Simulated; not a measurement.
Runs of the program on YbS. The structure is cubic, space group Fm-3m (No. 225). Conventional cell: a = 5.677 Å, b = 5.677 Å, c = 5.677 Å, α = 90.00°, β = 90.00°, γ = 90.00°. Around Yb (site symmetry m-3m) lie 6 S at 2.84 Å. S (site symmetry m-3m) is surrounded by 6 Yb at 2.84 Å.

```csv
task,level,cell,k mesh,q mesh,points for each segment of the path,atoms under strain,gap on the mesh (eV),pressure (GPa),moment (μB),relaxed volume (Å³/atom)
relaxation of cell and atoms,RPBE+D4,relaxed,8 × 8 × 8,-,-,-,none,0.0,0.00,21.00
relaxation of cell and atoms,PBEsol+D3(BJ),relaxed,8 × 8 × 8,-,-,-,-,0.0,0.00,19.49
relaxation of cell and atoms,BLYP+D4,relaxed,8 × 8 × 8,-,-,-,none,0.0,0.00,21.46
relaxation of cell and atoms,BLYP+D3(BJ),relaxed,8 × 8 × 8,-,-,-,-,0.0,0.00,20.79
phonons,LDA,as given,6 × 6 × 6,2 × 2 × 2,8,-,none,-,0.00,-
relaxation of cell and atoms,PBEsol+D4,relaxed,8 × 8 × 8,-,-,-,none,0.0,0.00,(b)
relaxation of cell and atoms,revPBE+D3(BJ),relaxed,8 × 8 × 8,-,-,-,-,0.0,0.00,(a)
relaxation of cell and atoms,revPBE+D4,relaxed,8 × 8 × 8,-,-,-,-,0.0,0.00,20.86
phonons,PBEsol,as given,6 × 6 × 6,2 × 2 × 2,8,-,none,-,0.00,-
relaxation of cell and atoms,RPBE+D3(BJ),relaxed,8 × 8 × 8,-,-,-,-,0.0,0.00,16.59
elastic constants,LDA,as given,6 × 6 × 6,-,-,relaxed,none,-8.7,0.00,-
```

Alike in all rows: potentials or basis built-in PAW; spin collinear, ferromagnetic start; cutoff (eV) 420; smearing fermi-dirac 0.05 eV.

Question: Estimate the missing entries.

Answer: (a) 20.43; (b) 19.97.

Caveats: spin-orbit coupling is left out, which moves the levels of the heavy elements; without U or exact exchange the f levels are misplaced, which can shift volumes; the PAW data sets come from PBE, with cores solved anew for the run's functional, which leaves a small shift of forces and pressure; the plane-wave basis is chosen anew once the cell has moved, so the energies of steps on either side of that aren't comparable (some runs); the starting moments weren't kept (some runs); pairwise dispersion overbinds metals, which lowers pressure and volume (some runs); some levels weren't fully converged (some runs).

A k mesh can miss the band edges, and the runs leave out spin-orbit coupling on Yb.

A gap of «none» marks a metal or a gap under the smearing width.

Runs at the PBE level aren't shown here.

Run times: 11 timed runs behind this needed 7.7 to 52 s of wall time each (median 13 s), on 2 threads of Arm Neoverse V1. Of these: LDA elastic-constant run (2 atoms), 7.7 s; revPBE+D4 cell relaxation (2 atoms), 11 s; RPBE+D3(BJ) cell relaxation (2 atoms), 13 s; BLYP+D4 cell relaxation (2 atoms), 14 s; BLYP+D3(BJ) cell relaxation (2 atoms), 15 s; PBEsol phonon run, 52 s. Launch command: `dft run input.yaml --threads 2 --pin off --max-ram 5632MiB --backend cpu --events-out ev --progress --plain --runs-dir out`. This isn't a like-for-like benchmark. The hosts were shared with other jobs. The program was a development build.
